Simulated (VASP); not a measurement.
A calculation with VASP 6.6.1 of FePt3 (Isoferroplatinum) (ASE script, structure from a P1 CIF):

Contents of run.py:

```python
from ase.calculators.vasp import Vasp
from ase.dft.bandgap import bandgap
from ase.io import read

atoms = read('FePt3.cif')
atoms.set_initial_magnetic_moments([0.0, 0.0, 0.0, 3.0])
calc = Vasp(
    directory='calc',
    xc='pbe',
    pp='PBE',
    setups='recommended',
    pp_version='54',
    prec='Accurate',
    encut=520,
    ediff=1e-07,
    ismear=0,
    sigma=0.02,
    lreal=False,
    lasph=True,
    nelm=150,
    algo='Fast',
    isif=2,
    lwave=False,
    lcharg=False,
    ispin=2,
    lorbit=11,
    lmaxmix=4,
    kpts=[7, 7, 7],
    gamma=True,
)
atoms.calc = calc

print('energy (eV):', atoms.get_potential_energy())
print('free energy (eV):', atoms.get_potential_energy(force_consistent=True))
print('forces (eV/A):')
print(atoms.get_forces())
print('stress (eV/A^3, Voigt):', atoms.get_stress())
print('Fermi level (eV):', calc.get_fermi_level())
print('moment (muB):', atoms.get_magnetic_moment())
print('site moments (muB):', atoms.get_magnetic_moments())
gap, top, bottom = bandgap(calc)
print('band gap (eV):', gap, 'from (spin, k, band)', top, 'to', bottom)
```

FePt3.cif

```cif
data_FePt3
_cell_length_a 3.86400000
_cell_length_b 3.86400000
_cell_length_c 3.86400000
_cell_angle_alpha 90.00000000
_cell_angle_beta 90.00000000
_cell_angle_gamma 90.00000000
_space_group_name_H-M_alt 'P1'
_space_group_name_Hall 'P 1'
_space_group_IT_number 1
loop_
_space_group_symop_operation_xyz
'x,y,z'
loop_
_atom_site_label
_atom_site_type_symbol
_atom_site_symmetry_multiplicity
_atom_site_Wyckoff_symbol
_atom_site_fract_x
_atom_site_fract_y
_atom_site_fract_z
_atom_site_occupancy
Pt1 Pt 1 a 0.5000000000 0.5000000000 0.0000000000 1
Pt2 Pt 1 a 0.5000000000 0.0000000000 0.5000000000 1
Pt3 Pt 1 a 0.0000000000 0.5000000000 0.5000000000 1
Fe1 Fe 1 a 0.0000000000 0.0000000000 0.0000000000 1
```

Potentials or basis: VASP PAW PBE potentials, release 54 (Pt, Fe).

Launch:

```bash
$ python run.py
```

Q: Write the same calculation in another form: native input, structure from a POSCAR.

A: As run:

INCAR

```
ALGO = Normal
EDIFF = 1E-7
ENCUT = 520
GGA = PE
ISIF = 2
ISMEAR = 0
ISPIN = 2
LASPH = True
LCHARG = False
LMAXMIX = 4
LORBIT = 11
LREAL = False
LWAVE = False
MAGMOM = 0 0 0 3
NBANDS = 31
NELM = 100
PREC = Accurate
SIGMA = 0.02
```

File KPOINTS:

```
k-points
0
Gamma
  7 7 7
```

File POSCAR:

```
FePt3
1.0
    3.8640000000      0.0000000000      0.0000000000
    0.0000000000      3.8640000000      0.0000000000
    0.0000000000      0.0000000000      3.8640000000
Pt Fe
3 1
Cartesian
    1.9320000000      1.9320000000      0.0000000000
    1.9320000000      0.0000000000      1.9320000000
    0.0000000000      1.9320000000      1.9320000000
    0.0000000000      0.0000000000      0.0000000000
```

Potentials or basis: VASP PAW PBE potentials, release 54 (Pt, Fe).

Run with:

```bash
$ cat potpaw_PBE.54/Pt/POTCAR potpaw_PBE.54/Fe/POTCAR > POTCAR
$ mpirun -np 1 vasp_std > vasp.out
```

Both were run:

|  | ASE script, structure from a P1 CIF | native input, structure from a POSCAR |
| --- | --- | --- |
| Pressure | 9.1 GPa | 9.1 GPa |
| Band gap on the k mesh | none (metal or under the smearing width) | none (metal or under the smearing width) |
| Net moment | 4.47 μB per cell | 4.47 μB per cell |
| Site moments | Pt +0.40; Fe +3.23 μB | Pt +0.40; Fe +3.23 μB |
| Valence electrons inside the program's atomic spheres | Pt 9.40; Fe 6.88 | Pt 9.40; Fe 6.88 |

Keys that steer only the numerical path or the files written may differ.

Timing: of two timed runs behind this (PBE single point; inputs of 4 atoms), the shorter needed 56 s of wall time and the longer 57 s, on one MPI rank of Intel Xeon Platinum 8559C (Emerald Rapids). The hosts were shared, so the times are rough.
